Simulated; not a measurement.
**From the elastic tensor of Ta$_{2}$C to moduli and sound speeds**

Theory: DFT PBE, scalar-relativistic, plane waves, PAW. Plane waves to 420 eV; Γ-centred k mesh 18×18×8; Fermi-Dirac smearing of 0.15 eV. No spin polarisation.

Symmetry: P-3m1, No. 164, trigonal system. Conventional cell: a = 3.123 Å, b = 3.123 Å, c = 4.961 Å, α = 90.00°, β = 90.00°, γ = 120.00°. Ta (site symmetry 3m) is surrounded by 3 C at 2.20 Å. C (site symmetry -3m) has 6 Ta at 2.20 Å as nearest neighbours.

In a metal, frequencies and elastic constants depend on the k mesh and the smearing, soft modes and shear constants most. Spin–orbit coupling is left out, which can shift energies with elements as heavy as these.

Relaxed-ion constants (GPa, on the Cartesian axes of the calculation):
```
467.5 155.1 140.6 -43.8   0.0   0.0
155.1 467.5 140.6  43.8   0.0   0.0
140.6 140.6 493.2   0.0   0.0   0.0
-43.9  43.9   0.0 124.7   0.0   0.0
  0.0   0.0   0.0   0.0 124.7 -43.9
  0.0   0.0   0.0   0.0 -43.8 156.2
```

Density 14.819 g/cm³; 3 atoms in 41.90 Å³.

The values that follow are for a polycrystal of randomly turned grains, by Hill's mean where one number stands.

With S = C⁻¹: B_V = (C11+C22+C33+2(C12+C13+C23))/9, G_V = (C11+C22+C33−C12−C13−C23+3(C44+C55+C66))/15, 1/B_R = S11+S22+S33+2(S12+S13+S23), 15/G_R = 4(S11+S22+S33−S12−S13−S23)+3(S44+S55+S66); Hill is their mean. Then v_l = √((B+4G/3)/ρ), v_t = √(G/ρ), v_m = [(2/v_t³+1/v_l³)/3]^(−1/3) and Θ = (ħ/k_B)·v_m·(6π²n/V)^(1/3) for n atoms in the volume V; E = 9BG/(3B+G), ν = (3B−2G)/(2(3B+G)) and A^U = 5G_V/G_R + B_V/B_R − 6.

- Bulk modulus, Voigt / Reuss / Hill: 255.6 / 255.6 / 255.6 GPa
- Shear modulus, Voigt / Reuss / Hill: 147.2 / 132.5 / 139.9 GPa
- Young's modulus: 355 GPa
- Poisson ratio: 0.269
- Pugh ratio B/G: 1.83 (over 1.75, the rule of thumb for ductile)
- Universal anisotropy index: 0.56
- Longitudinal and transverse sound speeds: 5462 and 3072 m/s
- Debye temperature from the mean sound speed: 423 K

Cost: 1 run of about 8 core-minutes, on Arm Neoverse V2 (shared hosts).

Ta$_{2}$C is stiff but does not behave elastically like a weakly bound layered solid. C33 slightly exceeds C11, and the Voigt and Reuss bulk moduli coincide, so compression is nearly isotropic. Directional Ta 5d–C 2p bonding stiffens the carbon-containing slabs, while metallic Ta–Ta bonding probably carries the load across the carbon-free layers.

The anisotropy lies in shear. C44 is below C66, but the larger effect comes from the sizeable C14, which couples basal shear to in-plane distortion and opens a soft combined shear path. This accounts for most of the gap between the Voigt and Reuss shear moduli. Despite the stiffness, the sound speeds are moderate because tantalum is heavy.

The tensor is positive definite, so the crystal is stable against small homogeneous strains. The Pugh ratio lies only just above its threshold and is weak evidence for ductility, which depends on dislocation glide and cleavage rather than on elastic moduli alone.
